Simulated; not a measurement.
## ZnF2 with Rb replacing Zn: gradients before and after relaxing the atoms

Start: a supercell of ZnF2 (rutile type, P4_2/mnm) built from a Materials Project structure (computed, not necessarily an observed phase), with all atoms left at the host's positions.

```cif
data_structure
_symmetry_space_group_name_H-M 'P 1'
_symmetry_Int_Tables_number 1
_cell_length_a 6.6510
_cell_length_b 6.6510
_cell_length_c 9.3987
_cell_angle_alpha 90.000
_cell_angle_beta 90.000
_cell_angle_gamma 90.000
_cell_volume 415.75
loop_
_atom_site_label
_atom_site_type_symbol
_atom_site_fract_x
_atom_site_fract_y
_atom_site_fract_z
_atom_site_occupancy
Rb1 Rb 0.50000 0.00000 0.16667 1
Zn2 Zn 0.50000 0.00000 0.50000 1
Zn3 Zn 0.50000 0.00000 0.83333 1
Zn4 Zn 0.00000 0.50000 0.16667 1
Zn5 Zn 0.00000 0.50000 0.50000 1
Zn6 Zn 0.00000 0.50000 0.83333 1
Zn7 Zn 0.00000 0.00000 0.00000 1
Zn8 Zn 0.00000 0.00000 0.33333 1
Zn9 Zn 0.00000 0.00000 0.66667 1
Zn10 Zn 0.50000 0.50000 0.00000 1
Zn11 Zn 0.50000 0.50000 0.33333 1
Zn12 Zn 0.50000 0.50000 0.66667 1
F13 F 0.69686 0.00000 0.00000 1
F14 F 0.69686 0.00000 0.33333 1
F15 F 0.69686 0.00000 0.66667 1
F16 F 0.19686 0.50000 0.00000 1
F17 F 0.19686 0.50000 0.33333 1
F18 F 0.19686 0.50000 0.66667 1
F19 F 0.50000 0.69686 0.16667 1
F20 F 0.50000 0.69686 0.50000 1
F21 F 0.50000 0.69686 0.83333 1
F22 F 0.00000 0.19686 0.16667 1
F23 F 0.00000 0.19686 0.50000 1
F24 F 0.00000 0.19686 0.83333 1
F25 F 0.30314 0.00000 0.00000 1
F26 F 0.30314 0.00000 0.33333 1
F27 F 0.30314 0.00000 0.66667 1
F28 F 0.80314 0.50000 0.00000 1
F29 F 0.80314 0.50000 0.33333 1
F30 F 0.80314 0.50000 0.66667 1
F31 F 0.50000 0.30314 0.16667 1
F32 F 0.50000 0.30314 0.50000 1
F33 F 0.50000 0.30314 0.83333 1
F34 F 0.00000 0.80314 0.16667 1
F35 F 0.00000 0.80314 0.50000 1
F36 F 0.00000 0.80314 0.83333 1
```

Atoms are numbered from 1 in the order listed; like atoms form one site, named after its first atom.

Method: Kohn–Sham DFT, PBE, plane waves and PAW, scalar-relativistic, 420 eV cutoff, Γ-centred 3×3×2 k-points, Fermi–Dirac smearing 0.01 eV, cell charge -1.

The largest force at the start is 7.1 eV/Å. Relaxing the ions at fixed cell moves them by 0.421 Å at most (atom 14, F) and 0.155 Å rms.

```
site  atom  moved (Å)                   first shell before                first shell after  V_zz before (10²¹ V/m²)  η before
  Rb     1      0.000                   6 F at 2.02–2.04 Å               6 F at 2.23–2.45 Å                     7.82      0.18
 Zn2     2      0.071                   6 F at 2.02–2.04 Å               6 F at 1.93–2.03 Å                     1.22      0.91
 Zn4     4      0.000                   6 F at 2.02–2.04 Å                    6 F at 2.03 Å                     2.26      0.19
 Zn5     5      0.018                   6 F at 2.02–2.04 Å               6 F at 1.96–2.04 Å                     2.23      0.03
 Zn7     7      0.047                   6 F at 2.02–2.04 Å               6 F at 1.88–2.11 Å                     3.30      0.91
 Zn9     9      0.000                   6 F at 2.02–2.04 Å               6 F at 2.00–2.01 Å                     2.12      0.13
Zn10    10      0.039                   6 F at 2.02–2.04 Å               6 F at 1.94–2.04 Å                    -2.09      0.88
 F13    13      0.421  2 Zn at 2.02–2.04 Å, 1 Rb at 2.04 Å  2 Zn at 1.88–1.93 Å, angle 150°                     9.56      0.14
 F19    19      0.214       1 Rb at 2.02 Å, 2 Zn at 2.04 Å   2 Zn at 1.94 Å, 1 Rb at 2.23 Å                     7.46      0.38
 F22    22      0.015                  3 Zn at 2.02–2.04 Å              3 Zn at 2.03–2.07 Å                    -9.14      0.47
```

Problem. What are V_zz and η after the relaxation?

Solution. 

| site | atom | V_zz after | η after | change of V_zz |
| --- | --- | --- | --- | --- |
| Rb | 1 | -13.26 | 0.64 | – |
| Zn2 | 2 | -2.55 | 0.77 | -3.77 |
| Zn4 | 4 | 2.07 | 0.80 | -0.19 |
| Zn5 | 5 | 3.17 | 0.86 | +0.94 |
| Zn7 | 7 | -6.92 | 0.59 | – |
| Zn9 | 9 | 0.47 | 0.04 | -1.65 |
| Zn10 | 10 | -4.35 | 0.09 | -2.26 |
| F13 | 13 | 12.67 | 0.01 | +3.11 |
| F19 | 19 | 10.39 | 0.24 | +2.93 |
| F22 | 22 | -8.15 | 0.40 | +0.99 |

The largest change of V_zz along a kept axis is on Zn2, from 1.22 to -2.55. The whole tensor moves most on Rb, by 10.05 along its most changed direction. In per cent, |V_zz| changes by -78 to +108 on Zn, -11 to +39 on F (all sites that start above 0.5, bar those whose gradient vanishes or changes sign or whose main axis turns by over 40°). Where |V_zz| stays above 0.1 and the axes keep their order, η moves most on Zn5, from 0.03 to 0.86. On F19, Zn4, Zn2 V_xx and V_yy change places (or their axes turn by over 50°), so the two values of η hide a larger change. V_zz changes sign on Zn2 (same axis). On Rb, Zn7 the largest principal value lies along another axis in the second run, so the two V_zz can't be compared directly. The table leaves out 6 of the 16 sites, with |V_zz| up to 9.04; their tensors move by 1.64 at most along any direction. The statements above cover all sites. The host's own positions weren't relaxed first, so part of the change far from the defect can be the host's relaxation.

The defect repeats with the cell of 36 atoms, so it feels its images: sites between two images don't show the values beside a lone defect, and zeros or small values of η there can come from the images' arrangement. F and Zn carry a gradient in the pure host already, so the values there aren't the defect's effect alone. A uniform background compensates the cell's charge.
Before: Without spin–orbit coupling (the program notes it for Rb) the gradients can shift by some per cent, and by up to a factor of two, as the program warns. The cell keeps the host's lattice, where the PBE pressure is 16 GPa (in a charged cell this depends on the convention for the mean potential). The neighbours have not yet relaxed around the defect (largest force 7.1 eV/Å), so the values at and beside it are those of a strained start, not of the defect in a real crystal.
After: The relaxation keeps the site symmetry mmm of the start, so the impurity can't leave its site; a start off the site could end lower. Without spin–orbit coupling (the program notes it for Rb) the gradients can shift by some per cent, and by up to a factor of two, as the program warns. The cell keeps the host's lattice, where the PBE pressure is 14 GPa (in a charged cell this depends on the convention for the mean potential).

Of two timed runs behind this (inputs of 36 atoms), the shorter needed 99 s of wall time and the longer 4.9 min, on one thread of Arm Neoverse V1. Launch command: `dft run input.yaml --threads 1 --pin off --max-ram 3072MiB --backend cpu --events-out ev --progress --plain --runs-dir out`. The machines were shared, so the times are rough. The program was a development build.
